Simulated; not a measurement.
Computed with an electronic-structure code, DFT PBE, scalar-relativistic, plane waves, PAW.

Settings: cutoff 420 eV, Γ-centred mesh 14×14×14 on the computed 3-atom cell, Gaussian smearing of 0.10 eV; no spin polarisation.

```yaml
crystal:
  lattice:
    - [-2.03659, 2.03659, 4.09229]
    - [2.03659, -2.03659, 4.09229]
    - [2.03659, 2.03659, -4.09229]
  atoms:
    - { symbol: Cd, position: [0.31280, 0.31280, 0.00000] }
    - { symbol: Cd, position: [0.68720, 0.68720, 0.00000] }
    - { symbol: Hg, position: [0.00000, 0.00000, 0.00000] }
```

Question: Is this geometry at equilibrium? Which atom feels the largest force?

Answer: It isn't. Atom 1 (Cd) feels (0.00, 0.00, 2.08) eV/Å, 2.077 eV/Å in size, and symmetry-related atoms feel the same size.

Question: Give all forces and the stress.

Answer:
| atom | Fx | Fy | Fz |
| --- | --- | --- | --- |
| Cd1 | 0.000 | 0.000 | 2.077 |
| Cd2 | 0.000 | 0.000 | -2.077 |
| Hg3 | 0.000 | 0.000 | 0.000 |
Stress (GPa, compression positive):
```
 2.10  0.00  0.00
 0.00  2.10  0.00
 0.00  0.00 20.27
```

Spin–orbit coupling is left out, which can shift energies with elements as heavy as these.

Run time: the PBE single point behind this (3 atoms in its input) took 45 s (wall time) on one thread (processor not recorded). The program was a development build.
